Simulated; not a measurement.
Level of theory: DFT PBE, scalar-relativistic, plane waves, PAW. All cells share a 420 eV cutoff and Γ-centred k meshes spaced at most about 0.3 Å⁻¹ (2π included). No spin polarisation.

These are static total energies at zero pressure.

Problem. Order these relaxed structures of LiH3O2 by energy, lowest first, with the energy over the lowest of them.
1.

```xyz
12
Lattice="3.7740 -4.1597 0.0000 3.7740 4.1597 0.0000 -1.2000 0.0000 3.0219" Properties=species:S:1:pos:R:3 pbc="T T T"
Li    3.1739   -1.2797    1.5109
Li    3.1739    1.2797    1.5109
H     4.4624   -3.0598    0.4050
H     1.8855   -3.0598    2.6169
H     1.8855    3.0598    2.6169
H     4.4624    3.0598    0.4050
H     1.2260    0.0000    1.9910
H     5.1219    0.0000    1.0308
O     3.7740   -2.4320    0.0000
O     3.7740    2.4320    0.0000
O     1.7011    0.0000    1.1401
O     4.6468    0.0000    1.8818
```

2.

```xyz
12
Lattice="3.7447 -3.2489 0.0000 3.7447 3.2489 0.0000 -2.4640 0.0000 4.5176" Properties=species:S:1:pos:R:3 pbc="T T T"
Li    2.9095    0.0000    1.1024
Li    2.1160    0.0000    3.4152
H     0.3079    0.0000    2.1794
H     4.7176    0.0000    2.3382
H     0.7840    2.0804    3.8954
H     4.2415    2.0804    0.6222
H     4.2415   -2.0804    0.6222
H     0.7840   -2.0804    3.8954
O     3.9138    0.0000    2.8765
O     1.1117    0.0000    1.6411
O     3.7447    1.4501    0.0000
O     3.7447   -1.4501    0.0000
```

Solution. 1 (0 meV/atom), 2 (31 meV/atom). Forms: cell 1 C2/m; cell 2 C2/m. Counting O atoms around H and Li (those within 1.25 times the shortest such distance or 1.15 times the sum of covalent radii): cell 1 has Li 4, H 1; cell 2 has Li 4, H 1. Origin: cell 1, reached from a cell as deposited in COD, among other starts; cell 2, invented.

Weakly bound directions are ill-defined at this level, which has no dispersion term (C2/m at 7.9 Å³/atom, C2/m at 9.2 Å³/atom), and this can change margins and order among such cells. With hydrogen, zero-point motion can shift such differences by 10 meV/atom or more. Cells relaxed within their symmetry can be saddle points. Some types were kept out of the candidates beforehand, so the set may lack a known form.
